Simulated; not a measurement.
## TeRh

```
CELL_PARAMETERS angstrom
3.99000 0.00000 0.00000
-1.99500 3.45544 0.00000
0.00000 0.00000 5.66000
ATOMIC_POSITIONS crystal
Te 0.33333 0.66667 0.25000
Te 0.66667 0.33333 0.75000
Rh 0.00000 0.00000 0.00000
Rh 0.00000 0.00000 0.50000
```

Atoms are numbered in the order listed.

The cell is COD entry 9008916, as deposited and not checked against the literature; nothing was relaxed.

Spin–orbit coupling is left out, though it moves levels of the heavy atoms by tenths of an eV or more.

All numbers are computed: DFT, PBEsol, all-electron LAPW, scalar-relativistic; DFT, PBEsol, PAW with the program's default frozen-core files, scalar-relativistic.

For LAPW: a Γ-centred 10×10×6 k mesh, Fermi–Dirac smearing of 0.05 eV, basis error target 1 meV/atom, no spin polarisation. PAW takes a cutoff of 420 eV at this cell (files made with PBE, cores remade for this functional). The runs share mesh, smearing and spin set-up. Values come from LAPW unless marked.

```
Löwdin charges (with 0.36 e of the cell spilling out of the atomic basis, so their sizes and signs hang on that basis) : Te1 0.25, Rh3 -0.07 e
Band gap                                                                                                               : none: bands cross the Fermi level, a metal
Stress xx, yy, zz (compression positive)                                                                               : 0.53, 0.53, -1.69 GPa
Pressure at this cell                                                                                                  : -0.21 GPa
Volume per atom                                                                                                        : 19.51 Å³
```

(1) Give the computed value. Bader charges (from the PAW run).

(2) Predict this quantity. Density of states at the Fermi level (0.2 eV bin).

Answers

(1) Te1 +0.26, Rh3 -0.26 e.

(2) 2.49 states/eV per cell.

Of two timed runs behind this (inputs of 4 atoms), the shorter took 20 s of wall time and the longer 34 s, on one thread of AMD EPYC 9R45 (Zen 5). Launch command: `dft run input.yaml --threads 1 --pin off --max-ram 4096MiB --backend cpu --events-out ev --progress --plain --runs-dir out`. The hosts were shared, and the program was a development build.
